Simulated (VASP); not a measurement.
# Ag (Fm-3m) in VASP: settings compared

Aim: see how the results for Ag move with the level of theory and the settings. Levels: RPBE+D3, PBEsol+D3+U, PBE+D4+U, revPBE+dDsC. Tasks: density of states, equation of state, band structure, optical spectrum.

Everything below comes from runs of VASP 6.6.1. Logs are shortened: lines on timing, memory, paths and dates and some standing lists are left out, and cuts for length are marked.

### 1 The structure

It takes space group Fm-3m (No. 225, cubic). The conventional cell has a = 4.085 Å, b = 4.085 Å, c = 4.085 Å, α = 90.00°, β = 90.00°, γ = 90.00°. Ag (site symmetry m-3m) has 12 Ag at 2.89 Å as nearest neighbours.

### 2 Density of states, RPBE+D3

The input, POSCAR:

```
Ag
1.0
    0.0000000000      2.0427500000      2.0427500000
    2.0427500000      0.0000000000      2.0427500000
    2.0427500000      2.0427500000      0.0000000000
Ag
1
Direct
    0.0000000000      0.0000000000      0.0000000000
```

The input, INCAR.step1:

```
SYSTEM = Ag
  ALGO = Damped
  EDIFF = 1E-7
  ENCUT = 600
  GGA = RP
  ISIF = 2
  ISMEAR = -5
  IVDW = 11
  LASPH = .TRUE.
  LCHARG = .TRUE.
  LMAXMIX = 4
  LREAL = .FALSE.
  LWAVE = .FALSE.
  NBANDS = 16
  NELM = 60
  PREC = Accurate
  SIGMA = 0.2
  TIME = 0.2
```

The input, KPOINTS.step1:

```
k-points
0
G
  11 11 11
  0 0 0
```

The input, INCAR.step2:

```
SYSTEM = Ag
  ALGO = Damped
  EDIFF = 1E-7
  ENCUT = 600
  GGA = RP
  ICHARG = 11
  ISIF = 2
  ISMEAR = -5
  IVDW = 11
  LASPH = .TRUE.
  LCHARG = .FALSE.
  LMAXMIX = 4
  LORBIT = 11
  LREAL = .FALSE.
  LWAVE = .FALSE.
  NBANDS = 16
  NEDOS = 2001
  NELM = 60
  PREC = Accurate
  SIGMA = 0.2
  TIME = 0.2
```

The input, KPOINTS.step2:

```
k-points
0
G
  17 17 17
  0 0 0
```

Potentials or basis: VASP PAW PBE potentials, release 64 (Ag_sv_GW).

Run with:

```
$ cat potpaw_PBE.64/Ag_sv_GW/POTCAR > POTCAR
$ cp INCAR.step1 INCAR
$ cp KPOINTS.step1 KPOINTS
$ mpirun -np 1 vasp_std > vasp.out
$ cp INCAR.step2 INCAR
$ cp KPOINTS.step2 KPOINTS
$ mpirun -np 1 vasp_std > vasp.out
```

OUTCAR:

```text
SYSTEM = Ag
   EDIFF = 1E-7
   ENCUT = 600
   GGA = RP
   ICHARG = 11
   ISIF = 2
   ISMEAR = -5
   IVDW = 11
   LASPH = .TRUE.
   LORBIT = 11
   LREAL = .FALSE.
   NELM = 60
   PREC = Accurate
 IVDW          = 11

 ion  position               nearest neighbor table
   1  0.000  0.000  0.000-

  LATTYP: Found a face centered cubic cell.
 ALAT       =     4.0855000000

  Lattice vectors:

 A1 = (   0.0000000000,   2.0427500000,   2.0427500000)
 A2 = (   2.0427500000,   0.0000000000,   2.0427500000)
 A3 = (   2.0427500000,   2.0427500000,   0.0000000000)

Analysis of symmetry for initial positions (statically):
=====================================================================
 Subroutine PRICEL returns:
 Original cell was already a primitive cell.

 Routine SETGRP: Setting up the symmetry group for a
 face centered cubic supercell.

 Subroutine GETGRP returns: Found 48 space group operations
 (whereof 48 operations were pure point group operations)
 out of a pool of 48 trial point group operations.

The static configuration has the point symmetry O_h .

Analysis of symmetry for dynamics (positions and initial velocities):
=====================================================================
 Subroutine PRICEL returns:
 Original cell was already a primitive cell.

 Routine SETGRP: Setting up the symmetry group for a
 face centered cubic supercell.

 Subroutine GETGRP returns: Found 48 space group operations
 (whereof 48 operations were pure point group operations)
 out of a pool of 48 trial point group operations.

The dynamic configuration has the point symmetry O_h .

 Subroutine INISYM returns: Found 48 space group operations
 (whereof 48 operations are pure point group operations),
 and found     1 'primitive' translations

----------------------------------------------------------------------------------------

                                     Primitive cell

  volume of cell :      17.0481

  direct lattice vectors                    reciprocal lattice vectors
     0.000000000  2.042750000  2.042750000    -0.244768082  0.244768082  0.244768082
     2.042750000  0.000000000  2.042750000     0.244768082 -0.244768082  0.244768082
     2.042750000  2.042750000  0.000000000     0.244768082  0.244768082 -0.244768082

  length of vectors
     2.888884755  2.888884755  2.888884755     0.423950755  0.423950755  0.423950755

  position of ions in fractional coordinates (direct lattice)
     0.000000000  0.000000000  0.000000000

  ion indices of the primitive-cell ions
[... 79 lines left out ...]
   NSW    =      0    number of steps for IOM
   IBRION =     -1    ionic relax: 0-MD 1-quasi-New 2-CG
   NFREE  =      0    steps in history (QN), initial steepest desc. (CG)
   ISIF   =      2    stress and relaxation
   ISYM   =      2    0-nonsym 1-usesym 2-fastsym
   POTIM  = 0.5000    time-step for ionic-motion
   TEBEG  =    0.0;   TEEND  =   0.0 temperature during run
   PSTRESS=    0.0 pullay stress
   NELECT =      19.0000    total number of electrons
   NUPDOWN=      -1.0000    fix difference up-down
   EMIN   =  10.00;   EMAX   =-10.00  energy-range for DOS
   EFERMI =   0.00;   METHOD = LEGACY
   ISMEAR =    -5;   SIGMA  =   0.20  broadening in eV -4-tet -1-fermi 0-gaus
   EFERMI_NEDOS =   21; number of points for ismear=-14 and -15
   IALGO  =     53    algorithm
   IMIX   =      4    mixing-type and parameters
     AMIX     =   0.40;   BMIX     =  1.00
     AMIX_MAG =   1.60;   BMIX_MAG =  1.00
  volume/ion in A,a.u.               =      17.05       115.05
  Fermi-wavevector in a.u.,A,eV,Ry     =   1.697335  3.207497 39.197636  2.880945
  Thomas-Fermi vector in A             =   2.778035
   LORBIT       =     11    0 simple, 1 ext, 2 COOP (PROOUT), +10 PAW based schemes
   GGA     = RP    functional components
   LHFCALC =     F    Hartree Fock is set to
   AEXX    =    0.0000 exact exchange contribution
   IVDW    =    11    specifies the selected vdW correction
   LEPSILON=     F    determine dielectric tensor
   LRPA    =     F    only Hartree local field effects (RPA)
 non-spin polarized calculation
 Fermi weights with tetrahedron method with Bloechl corrections
  energy-cutoff  :      600.00
  volume of cell :       17.05
 maximum number of plane-waves:       584

 number of electron      18.9999992 magnetization

 Free energy of the ion-electron system (eV)
  ---------------------------------------------------
  ext. energy  EPLUGINS =         0.00000000
  ---------------------------------------------------
  free energy    TOTEN  =        -0.06296325 eV

  energy without entropy =       -0.06296325  energy(sigma->0) =       -0.06296325

 E-fermi :   7.4479     XC(G=0): -12.3695

 val. band max:        7.3477183792   @ k =   0.4706   0.1765   0.0000
 cond. band min:       7.3549649489   @ k =   0.4118   0.4118   0.0000
 fundamental gap:      0.0072465697
 Fermi energy:         7.4478835992

 k-point     1 :       0.0000    0.0000    0.0000
  band No.  band energies     occupation
      1     -84.6466      2.00000
      2     -48.0305      2.00000
      3     -48.0305      2.00000
      4     -48.0305      2.00000
      5      -0.3735      2.00000
      6       2.5709      2.00000
[... 433 lines left out ...]
      3     -48.0396      2.00000
      4     -48.0341      2.00000
      5       0.2787      2.00000
      6       2.4213      2.00000
[... 8 lines left out ...]
     15      29.8659      0.00000
     16      32.3778      0.00000

 [... further k-points ...]

------------------------ aborting loop because EDIFF is reached ----------------------------------------

 Edisp (eV)   -0.75213

 E8    (eV) :    -0.1970

  FORCE on cell =-STRESS in cart. coord.  units (eV):
  Direction    XX          YY          ZZ          XY          YZ          ZX
  --------------------------------------------------------------------------------------
  -------------------------------------------------------------------------------------
  Total       0.41294     0.41294     0.41294    -0.00000     0.00000    -0.00000
  in kB      38.80778    38.80778    38.80778    -0.00000     0.00000    -0.00000
  external pressure =       38.81 kB  Pullay stress =        0.00 kB

 VOLUME and BASIS-vectors are now :
 -----------------------------------------------------------------------------
  energy-cutoff  :      600.00
  volume of cell :       17.05
      direct lattice vectors                 reciprocal lattice vectors
     0.000000000  2.042750000  2.042750000    -0.244768082  0.244768082  0.244768082
     2.042750000  0.000000000  2.042750000     0.244768082 -0.244768082  0.244768082
     2.042750000  2.042750000  0.000000000     0.244768082  0.244768082 -0.244768082

 POSITION                                       TOTAL-FORCE (eV/Angst)
 -----------------------------------------------------------------------------------
      0.00000      0.00000      0.00000         0.000000      0.000000      0.000000
 -----------------------------------------------------------------------------------
    total drift:                               -0.000000      0.000000      0.000000

  FREE ENERGIE OF THE ION-ELECTRON SYSTEM (eV)
  ---------------------------------------------------
  free  energy   TOTEN  =        -0.8150975039 eV

  energy  without entropy=       -0.8150975039  energy(sigma->0) =       -0.81509750

 total charge

# of ion       s       p       d       f       tot
--------------------------------------------------
    1        2.178   6.060   8.469   0.005  16.712
```

Wall time 42 s (1 thread of Intel Xeon 6975P-C (Granite Rapids), shared host); peak memory 0.25 GiB.

What came out:

- Valence electrons inside the program's atomic spheres: Ag 16.71
- Dispersion energy per atom: -0.752 eV

Levels at points of the mesh, in eV from the Fermi level:
| k point | band 8 | band 9 | band 10 | band 11 | band 12 | band 13 |
| --- | --- | --- | --- | --- | --- | --- |
| (0.00, 0.00, 0.00) | -4.88 | -3.85 | -3.85 | 15.81 | 19.42 | 19.42 |

States per cell in windows of 0.5 eV (zero at the Fermi level; states under -8 eV left out):
```
from (eV)  total  Ag1_d  Ag1_s  Ag1_p  Ag1_f
     -8.0   0.01   0.00   0.00   0.00   0.00
     -7.5   0.04   0.00   0.01   0.00   0.00
     -7.0   0.08   0.01   0.01   0.00   0.00
     -6.5   0.89   0.54   0.04   0.01   0.00
     -6.0   1.61   1.12   0.03   0.01   0.00
     -5.5   1.18   0.91   0.01   0.01   0.00
     -5.0   1.75   1.41   0.01   0.01   0.00
     -4.5   1.50   1.24   0.01   0.01   0.00
     -4.0   1.39   1.21   0.01   0.01   0.00
     -3.5   1.66   1.52   0.00   0.00   0.00
     -3.0   0.44   0.38   0.01   0.00   0.00
     -2.5   0.11   0.06   0.01   0.00   0.00
     -2.0   0.10   0.04   0.01   0.01   0.00
     -1.5   0.13   0.05   0.01   0.01   0.00
     -1.0   0.12   0.04   0.01   0.01   0.00
     -0.5   0.15   0.04   0.01   0.01   0.00
      0.0   0.13   0.03   0.01   0.01   0.00
      0.5   0.13   0.03   0.01   0.01   0.00
      1.0   0.14   0.03   0.01   0.02   0.00
      1.5   0.12   0.03   0.01   0.02   0.00
      2.0   0.11   0.02   0.01   0.02   0.00
      2.5   0.12   0.02   0.01   0.02   0.00
      3.0   0.09   0.02   0.00   0.01   0.00
      3.5   0.14   0.03   0.02   0.01   0.00
      4.0   0.15   0.03   0.03   0.01   0.00
      4.5   0.15   0.03   0.02   0.01   0.00
      5.0   0.16   0.03   0.02   0.02   0.00
      5.5   0.14   0.02   0.02   0.02   0.00
      6.0   0.14   0.02   0.02   0.02   0.00
      6.5   0.18   0.03   0.03   0.02   0.00
      7.0   0.18   0.03   0.03   0.02   0.00
      7.5   0.21   0.03   0.03   0.02   0.00
```

Caveat: the PAW data sets were made with another functional, which shifts forces and pressure a little; pairwise dispersion overbinds metals, which lowers pressure and volume; tetrahedron occupations give inexact forces and stress in metals.

### 3 Equation of state, PBEsol+D3+U, spin-orbit coupling, no magnetisation

The input, run.py:

```python
from ase import Atoms
from ase.calculators.vasp import Vasp
from ase.eos import EquationOfState
from ase.io import Trajectory
from ase.units import GPa

atoms = Atoms(
    ['Ag'],
    cell=[[0.0, 2.04275, 2.04275], [2.04275, 0.0, 2.04275], [2.04275, 2.04275, 0.0]],
    scaled_positions=[[0.0, 0.0, 0.0]],
    pbc=True,
)
calc = Vasp(
    directory='calc',
    xc='pbesol',
    pp='PBE',
    setups='recommended',
    prec='Normal',
    encut=520,
    ediff=1e-06,
    ismear=1,
    sigma=0.01,
    lreal=False,
    lasph=True,
    nelm=60,
    algo='Normal',
    isif=2,
    lwave=False,
    lcharg=False,
    lorbit=11,
    lsorbit=True,
    gga_compat=False,
    lmaxmix=4,
    ldautype=2,
    ldauprint=1,
    ivdw=11,
    ldau_luj={'Ag': {'L': 2, 'U': 7, 'J': 0}},
    kpts=[8, 8, 8],
    gamma=True,
)
atoms.calc = calc
cell = atoms.cell.copy()
volumes, energies = [], []
traj = Trajectory('eos.traj', 'w')
for x in [0.94, 0.96, 0.98, 1.0, 1.02, 1.04, 1.06]:
    atoms.set_cell(cell * x ** (1 / 3), scale_atoms=True)
    volumes.append(atoms.get_volume())
    energies.append(atoms.get_potential_energy())
    traj.write(atoms)
    print(f'{x:5.2f} {volumes[-1]:12.5f} {energies[-1]:14.6f}')

v0, e0, B = EquationOfState(volumes, energies, eos='murnaghan').fit()
print(f'V0 = {v0:.4f} A^3, E0 = {e0:.6f} eV, B = {B / GPa:.2f} GPa')
```

Potentials or basis: VASP PAW PBE potentials, release 64 (Ag).

Run with:

```
$ python run.py
```

Output:

```text
0.94     16.02520      -1.627591
 0.96     16.36616      -1.617655
 0.98     16.70713      -1.604428
 1.00     17.04809      -1.588334
 1.02     17.38905      -1.569812
 1.04     17.73001      -1.549266
 1.06     18.07097      -1.526965
<dir> UserWarning: The minimum volume of your fit is not in your volumes.  You may not have a minimum in your dataset!
  warnings.warn(
V0 = 15.4315 A^3, E0 = -1.634940 eV, B = 114.03 GPa
```

OUTCAR:

```text
ENCUT = 520.000000
   EDIFF = 1.00e-06
   GGA = PS
   PREC = Normal
   ISIF = 2
   ISMEAR = 1
   LORBIT = 11
   NELM = 60
   IVDW = 11
   LASPH = .TRUE.
   LSORBIT = .TRUE.
   LREAL = .FALSE.
 IVDW          = 11

 ion  position               nearest neighbor table
   1  0.000  0.000  0.000-

  LATTYP: Found a face centered cubic cell.
 ALAT       =     4.1656281860

  Lattice vectors:

 A1 = (   0.0000000000,   2.0828140930,   2.0828140930)
 A2 = (   2.0828140930,   0.0000000000,   2.0828140930)
 A3 = (   2.0828140930,   2.0828140930,   0.0000000000)

Analysis of symmetry for initial positions (statically):
=====================================================================
 Subroutine PRICEL returns:
 Original cell was already a primitive cell.

 Routine SETGRP: Setting up the symmetry group for a
 face centered cubic supercell.

 Subroutine GETGRP returns: Found 48 space group operations
 (whereof 48 operations were pure point group operations)
 out of a pool of 48 trial point group operations.

The static configuration has the point symmetry O_h .

Analysis of symmetry for dynamics (positions and initial velocities):
=====================================================================
 Subroutine PRICEL returns:
 Original cell was already a primitive cell.

 Routine SETGRP: Setting up the symmetry group for a
 face centered cubic supercell.

 Subroutine GETGRP returns: Found 48 space group operations
 (whereof 48 operations were pure point group operations)
 out of a pool of 48 trial point group operations.

The dynamic configuration has the point symmetry O_h .

Analysis of structural, dynamic, and magnetic symmetry:
=====================================================================
 Subroutine PRICEL returns:
 Original cell was already a primitive cell.

 Routine SETGRP: Setting up the symmetry group for a
 face centered cubic supercell.

 Subroutine GETGRP returns: Found  6 space group operations
 (whereof  6 operations were pure point group operations)
 out of a pool of 48 trial point group operations.

The overall configuration has the point symmetry S_6 .

 Subroutine INISYM returns: Found  6 space group operations
 (whereof  6 operations are pure point group operations),
 and found     1 'primitive' translations
[... 194 lines left out ...]
  o =  0.9556  v = -0.0631  0.0315  0.3383  0.0315  0.0000 -0.1080  0.0315 -0.4150  0.0765 -0.4350      0.0000 -0.1396  0.0000  0.1396 -0.2840 -0.1081  0.0765 -0.4151  0.0315  0.4349

 number of electron      11.0000001 magnetization      -0.0075331     -0.0075331     -0.0075331

 Free energy of the ion-electron system (eV)
  ---------------------------------------------------
  ext. energy  EPLUGINS =         0.00000000
  ---------------------------------------------------
  free energy    TOTEN  =        -1.14910348 eV

  energy without entropy =       -1.14906917  energy(sigma->0) =       -1.14909204

 E-fermi :   6.5587     XC(G=0): -11.9251

 val. band max:        6.5537893666   @ k =   0.2500   0.1250  -0.2500
 cond. band min:       7.1887692459   @ k =   0.3750   0.2500  -0.1250
 fundamental gap:      0.6349798793
 Fermi energy:         6.5587091270

 k-point     1 :       0.0000    0.0000    0.0000
  band No.  band energies     occupation
      1       0.1147      1.00000
      2       0.1172      1.00000
      3       0.1192      1.00000
      4       0.1202      1.00000
      5       0.1217      1.00000
      6       0.1369      1.00000
[... 541 lines left out ...]
     19      24.2361      0.00000
     20      24.2498      0.00000

 [... further k-points ...]

------------------------ aborting loop because EDIFF is reached ----------------------------------------

 Edisp (eV)   -0.37787

 E8    (eV) :    -0.2199

  FORCE on cell =-STRESS in cart. coord.  units (eV):
  Direction    XX          YY          ZZ          XY          YZ          ZX
  --------------------------------------------------------------------------------------
  -------------------------------------------------------------------------------------
  Total      -1.25045    -1.25045    -1.25045    -0.00002    -0.00002    -0.00002
  in kB    -110.86508  -110.86508  -110.86508    -0.00168    -0.00168    -0.00168
  external pressure =     -110.87 kB  Pullay stress =        0.00 kB

 VOLUME and BASIS-vectors are now :
 -----------------------------------------------------------------------------
  energy-cutoff  :      520.00
  volume of cell :       18.07
      direct lattice vectors                 reciprocal lattice vectors
     0.000000000  2.082814093  2.082814093    -0.240059831  0.240059831  0.240059831
     2.082814093  0.000000000  2.082814093     0.240059831 -0.240059831  0.240059831
     2.082814093  2.082814093  0.000000000     0.240059831  0.240059831 -0.240059831

 POSITION                                       TOTAL-FORCE (eV/Angst)
 -----------------------------------------------------------------------------------
      0.00000      0.00000      0.00000        -0.000000     -0.000000     -0.000000
 -----------------------------------------------------------------------------------
    total drift:                               -0.000000     -0.000000     -0.000000

  FREE ENERGIE OF THE ION-ELECTRON SYSTEM (eV)
  ---------------------------------------------------
  free  energy   TOTEN  =        -1.5269764087 eV

  energy  without entropy=       -1.5269421033  energy(sigma->0) =       -1.52696497

 Spin-Orbit-Coupling matrix elements

 Ion:    1  E_soc:     -0.0454401
 l=   1
     0.0000000    -0.0013344    -0.0013344
    -0.0013344     0.0000000    -0.0013344
    -0.0013344    -0.0013344     0.0000000
 l=   2
     0.0000000    -0.0012962     0.0000000    -0.0012962    -0.0049427
    -0.0012962     0.0000000    -0.0037070    -0.0012962    -0.0012357
     0.0000000    -0.0037070     0.0000000    -0.0037070     0.0000000
    -0.0012962    -0.0012962    -0.0037070     0.0000000    -0.0012357
    -0.0049427    -0.0012357     0.0000000    -0.0012357     0.0000000
 l=   3
     0.0000000     0.0000000     0.0000000     0.0000000     0.0000000     0.0000000     0.0000000
     0.0000000     0.0000000     0.0000000     0.0000000     0.0000000     0.0000000     0.0000000
     0.0000000     0.0000000     0.0000000     0.0000000     0.0000000     0.0000000     0.0000000
     0.0000000     0.0000000     0.0000000     0.0000000     0.0000000     0.0000000     0.0000000
     0.0000000     0.0000000     0.0000000     0.0000000     0.0000000     0.0000000     0.0000000
     0.0000000     0.0000000     0.0000000     0.0000000     0.0000000     0.0000000     0.0000000
     0.0000000     0.0000000     0.0000000     0.0000000     0.0000000     0.0000000     0.0000000

 total charge

# of ion       s       p       d       tot
------------------------------------------
    1        0.382   0.216   9.485  10.083

 magnetization (x)

# of ion       s       p       d       tot
------------------------------------------
    1       -0.002  -0.002  -0.001  -0.005

 magnetization (y)

# of ion       s       p       d       tot
------------------------------------------
    1       -0.002  -0.002  -0.001  -0.005

 magnetization (z)

# of ion       s       p       d       tot
------------------------------------------
    1       -0.002  -0.002  -0.001  -0.005
```

INCAR:

```text
ENCUT = 520.000000
SIGMA = 0.010000
EDIFF = 1.00e-06
ALGO = Normal
GGA = PS
PREC = Normal
ISIF = 2
ISMEAR = 1
LDAUPRINT = 1
LDAUTYPE = 2
LMAXMIX = 4
LORBIT = 11
NELM = 60
IVDW = 11
LASPH = .TRUE.
LCHARG = .FALSE.
LWAVE = .FALSE.
LSORBIT = .TRUE.
GGA_COMPAT = .FALSE.
LREAL = .FALSE.
LDAU = .TRUE.
LDAUL = 2
LDAUU = 7.000
LDAUJ = 0.000
```

Wall time 80 s (1 thread of Intel Xeon 6975P-C (Granite Rapids), shared host); peak memory 0.18 GiB.

What came out:

```yaml
Equilibrium_volume: "15.41 Å³/atom (rough: see the caveat)"
Bulk_modulus: 108 GPa (rough)
```

Energy against volume, from the lowest point:
```tsv
volume (Å³/atom)	energy (meV/atom)
16.025	0.00
16.366	9.94
16.707	23.16
17.048	39.26
17.389	57.78
17.730	78.33
18.071	100.63
```

Caveat: the minimum lies near or beyond the end of the volumes run; the PAW data sets were made with another functional, which shifts forces and pressure a little; the U is typed as a test and isn't derived for this compound.

(Part 1 of 2 ends here.)
